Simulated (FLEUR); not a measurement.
# YN (Fm-3m) in FLEUR: a series of runs

One crystal, YN, is run at these levels: LDA (Perdew-Zunger)+U, LDA exchange alone (X-alpha), PBE; tasks: density of states, band structure, equation of state.

All numbers are computed with FLEUR, more than one build; they aren't measurements. Logs are shortened: lines on timing, memory, paths and dates and some standing lists are left out, and cuts for length are marked.

## Step 1: Starting point

It takes space group Fm-3m (No. 225, cubic). Conventional cell: a = 4.877 Å, b = 4.877 Å, c = 4.877 Å, α = 90.00°, β = 90.00°, γ = 90.00°. Around Y (site symmetry m-3m) lie 6 N at 2.44 Å. Around N (site symmetry m-3m) lie 6 Y at 2.44 Å.

## Step 2: Density of states, LDA (Perdew-Zunger)+U

inp.xml reads:

```xml
<?xml version="1.0" encoding="UTF-8" standalone="no"?>
<fleurInput fleurInputVersion="0.39">
   <comment>
      YN                                                                                                  
   </comment>
   <calculationSetup>
      <cutoffs Kmax="4.05" Gmax="12.5" GmaxXC="12.5" numbands="0"/>
      <scfLoop itmax="80" minDistance="0.0002" maxIterBroyd="50" imix="Anderson" alpha="0.05" precondParam="0.0" spinf="2.0"/>
      <coreElectrons ctail="T" frcor="F" kcrel="0" coretail_lmax="0"/>
      <xcFunctional name="pz" relativisticCorrections="F"/>
      <magnetism jspins="1"/>
      <soc l_soc="F" theta="0.0" phi="0.0" spav="F"/>
      <expertModes spex="0" secvar="F"/>
      <geometryOptimization l_f="F" forcealpha="1.0" forcemix="BFGS" epsdisp="0.00001" epsforce="0.00001"/>
      <ldaU l_linMix="F" mixParam="0.05" spinf="1.0"/>
   </calculationSetup>
   <cell>
      <bzIntegration valenceElectrons="16.0" mode="hist" fermiSmearingEnergy="0.00183747">
         <kPointListSelection listName="default-1"/>
         <!-- k-points included here -->
         <xi:include xmlns:xi="http://www.w3.org/2001/XInclude" href="kpts.xml"> </xi:include>
      </bzIntegration>
      <!-- symmetry operations included here -->
      <xi:include xmlns:xi="http://www.w3.org/2001/XInclude" href="sym.xml"> </xi:include>
      <bulkLattice scale="1.0">
         <bravaisMatrix>
[... 29 lines left out ...]
            <stateOccupation state="(2p1/2)" spinUp="0.500000" spinDown="0.500000"/>
            <stateOccupation state="(2p3/2)" spinUp="1.000000" spinDown="1.000000"/>
         </electronConfig>
         <energyParameters s="2" p="2" d="3" f="4"/>
         <lo type="SCLO" l="0" n="2" eDeriv="2"/>
         <lo type="SCLO" l="1" n="2" eDeriv="2"/>
         <lo type="SCLO" l="2" n="3" eDeriv="2"/>
      </species>
   </atomSpecies>
   <atomGroups>
      <atomGroup species="Yttrium (Y)">
         <relPos label="                   1">.0000000000 .0000000000 .0000000000</relPos>
         <force calculate="T" relaxXYZ="TTT"/>
      </atomGroup>
      <atomGroup species="Nitrogen (N)">
         <relPos label="                   2">1.000/2.000 1.000/2.000 1.000/2.000</relPos>
         <force calculate="T" relaxXYZ="TTT"/>
      </atomGroup>
   </atomGroups>
   <output dos="F" band="F" slice="F">
      <checks vchk="F" cdinf="F"/>
      <bandDOS minEnergy="-.5*Htr" maxEnergy="0.5*Htr" sigma="0.015" storeEVData="T"/>
      <vacuumDOS vacdos="F" integ="F" star="F" nstars="0" locx1="0.0" locy1="0.0" locx2="0.0" locy2="0.0" nstm="0" tworkf="0.0"/>
      <unfoldingBand unfoldBand="F" supercellX="1" supercellY="1" supercellZ="1"/>
      <plotting iplot="0" polar="F">
         <plot TwoD="T" vec1="  1.0  0.0  0.0" vec2="  0.0  1.0  0.0" vec3="  0.0  0.0  1.0" zero="  0.0  0.0  0.0" file="plot"/>
      </plotting>
      <chargeDensitySlicing numkpt="0" minEigenval="0.0" maxEigenval="0.0" nnne="0" pallst="F"/>
      <specialOutput eonly="F"/>
      <magneticCircularDichroism mcd="F" energyLo="-10.0" energyUp="0.0"/>
   </output>
  <!-- We include the file relax.xml here to enable relaxations (see documentation) -->
  <xi:include xmlns:xi="http://www.w3.org/2001/XInclude" href="relax.xml"> <xi:fallback/> </xi:include>
</fleurInput>
```

crystal.txt reads:

```
YN
&input cartesian=F /
0.0000000000  2.4385000000  2.4385000000
2.4385000000  0.0000000000  2.4385000000
2.4385000000  2.4385000000  0.0000000000
1.8897261246
1.0 1.0 1.0

2
39 0.0000000000  0.0000000000  0.0000000000
7 0.5000000000  0.5000000000  0.5000000000

&kpt div1=11 div2=11 div3=11 gamma=T /
```

inp.xml (dos) reads:

```
<?xml version="1.0" encoding="UTF-8" standalone="no"?>
<fleurInput fleurInputVersion="0.39">
   <comment>
      YN                                                                                                  
   </comment>
   <calculationSetup>
      <cutoffs Kmax="4.05" Gmax="12.5" GmaxXC="12.5" numbands="0"/>
      <scfLoop itmax="80" minDistance="0.0002" maxIterBroyd="50" imix="Anderson" alpha="0.05" precondParam="0.0" spinf="2.0"/>
      <coreElectrons ctail="T" frcor="F" kcrel="0" coretail_lmax="0"/>
      <xcFunctional name="pz" relativisticCorrections="F"/>
      <magnetism jspins="1"/>
      <soc l_soc="F" theta="0.0" phi="0.0" spav="F"/>
      <expertModes spex="0" secvar="F"/>
      <geometryOptimization l_f="F" forcealpha="1.0" forcemix="BFGS" epsdisp="0.00001" epsforce="0.00001"/>
      <ldaU l_linMix="F" mixParam="0.05" spinf="1.0"/>
   </calculationSetup>
   <cell>
      <bzIntegration valenceElectrons="16.0" mode="hist" fermiSmearingEnergy="0.00183747">
         <kPointListSelection listName="default-1"/>
         <!-- k-points included here -->
         <xi:include xmlns:xi="http://www.w3.org/2001/XInclude" href="kpts.xml"> </xi:include>
      </bzIntegration>
      <!-- symmetry operations included here -->
      <xi:include xmlns:xi="http://www.w3.org/2001/XInclude" href="sym.xml"> </xi:include>
      <bulkLattice scale="1.0">
[... 28 lines left out ...]
            <coreConfig>(1s1/2)</coreConfig>
            <valenceConfig>(2s1/2) (2p1/2) (2p3/2)</valenceConfig>
            <stateOccupation state="(2p1/2)" spinUp="0.500000" spinDown="0.500000"/>
            <stateOccupation state="(2p3/2)" spinUp="1.000000" spinDown="1.000000"/>
         </electronConfig>
         <energyParameters s="2" p="2" d="3" f="4"/>
         <lo type="SCLO" l="0" n="2" eDeriv="2"/>
         <lo type="SCLO" l="1" n="2" eDeriv="2"/>
         <lo type="SCLO" l="2" n="3" eDeriv="2"/>
      </species>
   </atomSpecies>
   <atomGroups>
      <atomGroup species="Yttrium (Y)">
         <relPos label="                   1">.0000000000 .0000000000 .0000000000</relPos>
         <force calculate="T" relaxXYZ="TTT"/>
      </atomGroup>
      <atomGroup species="Nitrogen (N)">
         <relPos label="                   2">1.000/2.000 1.000/2.000 1.000/2.000</relPos>
         <force calculate="T" relaxXYZ="TTT"/>
      </atomGroup>
   </atomGroups>
   <output dos="T" band="F" slice="F">
      <checks vchk="F" cdinf="F"/>
      <bandDOS minEnergy="-0.8*Htr" maxEnergy="0.5*Htr" sigma="0.005" storeEVData="T"/>
      <vacuumDOS vacdos="F" integ="F" star="F" nstars="0" locx1="0.0" locy1="0.0" locx2="0.0" locy2="0.0" nstm="0" tworkf="0.0"/>
      <unfoldingBand unfoldBand="F" supercellX="1" supercellY="1" supercellZ="1"/>
      <plotting iplot="0" polar="F">
         <plot TwoD="T" vec1="  1.0  0.0  0.0" vec2="  0.0  1.0  0.0" vec3="  0.0  0.0  1.0" zero="  0.0  0.0  0.0" file="plot"/>
      </plotting>
      <chargeDensitySlicing numkpt="0" minEigenval="0.0" maxEigenval="0.0" nnne="0" pallst="F"/>
      <specialOutput eonly="F"/>
      <magneticCircularDichroism mcd="F" energyLo="-10.0" energyUp="0.0"/>
   </output>
  <!-- We include the file relax.xml here to enable relaxations (see documentation) -->
  <xi:include xmlns:xi="http://www.w3.org/2001/XInclude" href="relax.xml"> <xi:fallback/> </xi:include>
</fleurInput>
```

Potentials or basis: all-electron, FLAPW.

The run is started by

```bash
> inpgen -f crystal.txt -profile fastHighL
> # inp.xml edited to the form shown
> fleur
> # inp.xml edited to the form shown
> fleur   # second run, on inp.xml (dos)
```

What it wrote:

```text
Welcome to FLEUR        (www.flapw.de)
      MaX-Release 8.1          (www.max-centre.eu)

 ========== k-point set info ==========
 Selected k-point list: default-1
 k-point list type: mesh
 11 x 11 x 11
 Number of k points: 56

 ------------Calculation Setup---------------------------
 Number of OMP-threads    :            1
 Number of basis functions:          285
 Approximate size of matrices (H+S) per k-point:         0.001 GB
 --------------------------------------------------------
 no density matrix found ... skipping LDA+U
 Reset of history
 Iteration:     1   Distance:      23.86477975 me/bohr^3
 Iteration:     2   Distance:      23.25023144 me/bohr^3
 Iteration:     3   Distance:      19.32068398 me/bohr^3
 Iteration:     4   Distance:       6.71900708 me/bohr^3
 Iteration:     5   Distance:       6.32534745 me/bohr^3
 Iteration:     6   Distance:       1.03614381 me/bohr^3
 Iteration:     7   Distance:       1.27270070 me/bohr^3
 Iteration:     8   Distance:       0.15731752 me/bohr^3
 Iteration:     9   Distance:       0.42536079 me/bohr^3
 Iteration:    10   Distance:       0.04199472 me/bohr^3
 Iteration:    11   Distance:       0.05760344 me/bohr^3
 Iteration:    12   Distance:       0.01773845 me/bohr^3
 Iteration:    13   Distance:       0.00179378 me/bohr^3
 Iteration:    14   Distance:       0.00012319 me/bohr^3

 ********************************************************************
 Run finished successfully
 Stop message:
   all done
 ********************************************************************
```

output (dos):

```text
Welcome to FLEUR        (www.flapw.de)
      MaX-Release 8.1          (www.max-centre.eu)

 ========== k-point set info ==========
 Selected k-point list: default-1
 k-point list type: mesh
 11 x 11 x 11
 Number of k points: 56

 ------------Calculation Setup---------------------------
 Number of OMP-threads    :            1
 Number of basis functions:          285
 Approximate size of matrices (H+S) per k-point:         0.001 GB
 --------------------------------------------------------
 Makedos:           1
 Local                          1          11
 Local                          2          11
 Local                          3          11
 Local                          4          11
 Local                          5          11
 Local                          6          11
 Local                          7          11
 Local                          8          11
 Local                          9          11
 Local                         10          11
 Local                         11          11
 Smooth:           1
 WriteDos:           1
Local.1               Total                INT                  Sym                  MT:1s                MT:1p                MT:1d                MT:1f                MT:2s                MT:2p                MT:2d                MT:2f
 done:Local.1

 Note: DOS data (together with different weights) is also stored in the banddos.hdf file.
       A convenient way of extracting and plotting the data from that file is by making use of the

 ********************************************************************
 Run finished successfully
 Stop message:
   Charge density postprocessing done.
 ********************************************************************
```

out.xml (last iteration):

```text
<iteration numberForCurrentRun="   14" overallNumber="   14">
         <energyParameters units="Htr">
            <atomicEP atomType="1" spin="1" branch="5s" branchLowest="-1.11" branchHighest="2.42" value="0.2883799284"/>
            <atomicEP atomType="1" spin="1" branch="5p" branchLowest="-0.30" branchHighest="3.05" value="0.3975225207"/>
            <atomicEP atomType="1" spin="1" branch="4d" branchLowest="-4.96" branchHighest="0.97" value="0.4066766697"/>
            <atomicEP atomType="1" spin="1" branch="4f" branchLowest="-9.99" branchHighest="2.24" value="0.6363970002"/>
            <loAtomicEP atomType="1" spin="1" branch="4s" branchLowest="-12.91" branchHighest="-1.11" value="-1.1663147039"/>
            <loAtomicEP atomType="1" spin="1" branch="4p" branchLowest="-9.91" branchHighest="-0.30" value="-0.4365176336"/>
            <loAtomicEP atomType="1" spin="1" branch="4p" branchLowest="-9.91" branchHighest="-0.30" value="-0.4365176336"/>
            <loAtomicEP atomType="1" spin="1" branch="4f" branchLowest="-9.99" branchHighest="2.24" value="0.6363951945"/>
            <atomicEP atomType="2" spin="1" branch="2s" branchLowest="-13.26" branchHighest="0.82" value="-0.1060584216"/>
            <atomicEP atomType="2" spin="1" branch="2p" branchLowest="-9.99" branchHighest="1.14" value="0.2383966253"/>
            <atomicEP atomType="2" spin="1" branch="3d" branchLowest="-9.99" branchHighest="4.51" value="0.5182746765"/>
            <atomicEP atomType="2" spin="1" branch="4f" branchLowest="-9.99" branchHighest="7.63" value="0.6790076145"/>
            <loAtomicEP atomType="2" spin="1" branch="2s" branchLowest="-13.26" branchHighest="0.82" value="-0.1060584216"/>
            <loAtomicEP atomType="2" spin="1" branch="2p" branchLowest="-9.99" branchHighest="1.14" value="0.2382976469"/>
            <loAtomicEP atomType="2" spin="1" branch="3d" branchLowest="-9.99" branchHighest="4.51" value="0.5182735464"/>
         </energyParameters>
         <eigenvalues>
            <eigenvaluesAt spin="1" ikpt="1" k_x="0.00000000" k_y="0.00000000" k_z="0.00000000">
                      -1.1707066177       -0.4223551604       -0.4223551604       -0.4223551604       -0.1068916614
                       0.3630768731        0.3630768731        0.3630768731        0.5017431236        0.5293661058
                       0.5293661058        0.5293661058        0.6084714280
            </eigenvaluesAt>
            <eigenvaluesAt spin="1" ikpt="2" k_x="0.00000000" k_y="0.00000000" k_z="0.09090909">
                      -1.1703588939       -0.4259648028       -0.4226125357       -0.4226125357       -0.1014402936
                       0.3436439744        0.3556584364        0.3556584364        0.5166606790        0.5303278045
                       0.5368778015        0.5368778015        0.6217547838
            </eigenvaluesAt>
            <eigenvaluesAt spin="1" ikpt="3" k_x="0.00000000" k_y="0.00000000" k_z="0.18181818">
                      -1.1694210936       -0.4352096785       -0.4233018787       -0.4233018787       -0.0869890794
                       0.3040641364        0.3381916326        0.3381916326        0.5184481446        0.5579672231
[... 24 lines left out ...]
            <state n="3" l="0" j="0.5" energy="-12.9091595075" weight="1.0000000000"/>
            <state n="3" l="1" j="0.5" energy="-10.2121204127" weight="1.0000000000"/>
            <state n="3" l="1" j="1.5" energy="-9.7712250973" weight="2.0000000000"/>
            <state n="3" l="2" j="1.5" energy="-5.0063164569" weight="2.0000000000"/>
            <state n="3" l="2" j="2.5" energy="-4.9274081377" weight="3.0000000000"/>
         </coreStates>
         <coreStates atomType="     2" atomicNumber="  7" spin="1" kinEnergy="     43.5691505228" eigValSum="    -26.5259253493" lostElectrons=" 0.000001">
            <state n="1" l="0" j="0.5" energy="-13.2629626746" weight="1.0000000000"/>
         </coreStates>
         <allElectronCharges>
            <spinDependentCharge spin="1" total="46.0000000" interstitial="3.0019029" mtSpheres="42.9980971"/>
            <totalCharge value="45.9999999961"/>
         </allElectronCharges>
         <totalEnergy                                    value="    -3436.3652984843" units="Htr">
            <sumOfEigenvalues                            value="    -2019.1186004444">
               <coreElectrons value="-2015.8273869549"/>
               <valenceElectrons value="-3.2912134895"/>
            </sumOfEigenvalues>
            <densityCoulombPotentialIntegral value="-5412.4578385516"/>
            <densityEffectivePotentialIntegral value="-5561.4309901738"/>
            <chargeDenXCDenIntegral value="-112.4449689603"/>
            <FockExchangeEnergyValence value="0.0000000000"/>
            <FockExchangeEnergyCore value="0.0000000000"/>
            <atomTypeDependentContributions atomType="1">
               <electronNucleiInteractionDifferentMTs value="4071.3568399407"/>
               <MadelungTerm value="-22.3476811284"/>
            </atomTypeDependentContributions>
            <atomTypeDependentContributions atomType="2">
               <electronNucleiInteractionDifferentMTs value="63.2515607745"/>
               <MadelungTerm value="-3.0540010443"/>
            </atomTypeDependentContributions>
            <dftUCorrection value="-0.0062829102"/>
            <tkbTimesEntropy value="0.0000000000"/>
            <freeEnergy value="-3436.3652984843"/>
            <extrapolationTo0K value="-3436.3652984843"/>
         </totalEnergy>
         <ldaUDensityMatrix>
            <densityMatrixFor spin="1" atomType="1" uIndex="1" l="2" U="8.00000000" J="0.00000000">
               (+0.12884,+0.00000) (+0.00000,+0.00000) (+0.00000,+0.00000) (+0.00000,+0.00000) (+0.05983,+0.00000)
               (+0.00000,+0.00000) (+0.06902,+0.00000) (+0.00000,+0.00000) (+0.00000,+0.00000) (+0.00000,+0.00000)
               (+0.00000,+0.00000) (+0.00000,+0.00000) (+0.18867,+0.00000) (+0.00000,+0.00000) (+0.00000,+0.00000)
               (+0.00000,+0.00000) (+0.00000,+0.00000) (+0.00000,+0.00000) (+0.06902,+0.00000) (+0.00000,+0.00000)
               (+0.05983,+0.00000) (+0.00000,+0.00000) (+0.00000,+0.00000) (+0.00000,+0.00000) (+0.12884,+0.00000)
            </densityMatrixFor>
         </ldaUDensityMatrix>
         <ldaUDensityMatrixConvergence>
            <distance spin="1" distance="0.000007"/>
         </ldaUDensityMatrixConvergence>
         <densityConvergence units="me/bohr^3">
            <chargeDensity spin="1" distance="0.0001231906"/>
         </densityConvergence>
      </iteration>
```

It took 18 s on 1 thread of Intel Xeon Platinum 8375C at 2.90GHz (Ice Lake), shared host; peak memory 0.05 GiB.

Results:

```yaml
Free_energy: -93508.2634 eV
Band_gap_on_the_k_mesh: 1.09 eV, indirect (least direct gap 1.55 eV)
Valence_electrons_inside_the_program's_atomic_spheres: Y 8.82; N 4.18 (radii Y 2.59, N 1.68 bohr)
```

States per cell in windows of 1 eV (zero at the valence-band top; states under -8 eV left out):
| from (eV) | total | MT:2p | INT | MT:1d | MT:1p | MT:1s | MT:1f |
| --- | --- | --- | --- | --- | --- | --- | --- |
| -8.0 | 0.00 | 0.00 | 0.00 | 0.00 | 0.00 | 0.00 | 0.00 |
| -7.0 | 0.00 | 0.00 | 0.00 | 0.00 | 0.00 | 0.00 | 0.00 |
| -6.0 | 0.00 | 0.00 | 0.00 | 0.00 | 0.00 | 0.00 | 0.00 |
| -5.0 | 0.02 | 0.01 | 0.01 | 0.00 | 0.00 | 0.00 | 0.00 |
| -4.0 | 0.73 | 0.26 | 0.33 | 0.06 | 0.01 | 0.06 | 0.00 |
| -3.0 | 1.01 | 0.40 | 0.42 | 0.07 | 0.04 | 0.06 | 0.01 |
| -2.0 | 3.10 | 1.49 | 1.09 | 0.34 | 0.14 | 0.01 | 0.02 |
| -1.0 | 1.14 | 0.62 | 0.37 | 0.07 | 0.05 | 0.00 | 0.02 |
| 0.0 | 0.01 | 0.00 | 0.00 | 0.00 | 0.00 | 0.00 | 0.00 |
| 1.0 | 0.10 | 0.01 | 0.05 | 0.04 | 0.00 | 0.00 | 0.00 |
| 2.0 | 0.35 | 0.03 | 0.17 | 0.13 | 0.00 | 0.00 | 0.01 |

Eigenvalues of the final occupation matrices:
```tsv
site	spin	trace	eigenvalues
atom type 1	1	0.58	0.07 0.07 0.07 0.19 0.19
```

Core levels (eV from the Fermi level):
| atom | levels |
| --- | --- |
| 1 Y | 1s1/2 -16828.5, 2s1/2 -2300.7, 2p1/2 -2101.2, 2p3/2 -2024.6, 3s1/2 -361.2, 3p1/2 -287.8, 3p3/2 -275.8, 3d3/2 -146.1, 3d5/2 -144.0 |
| 2 N | 1s1/2 -370.8 |

Caveat: an odd mesh through Γ misses points on the zone boundary, where band edges often lie.

(Part 1 of 3 ends here.)
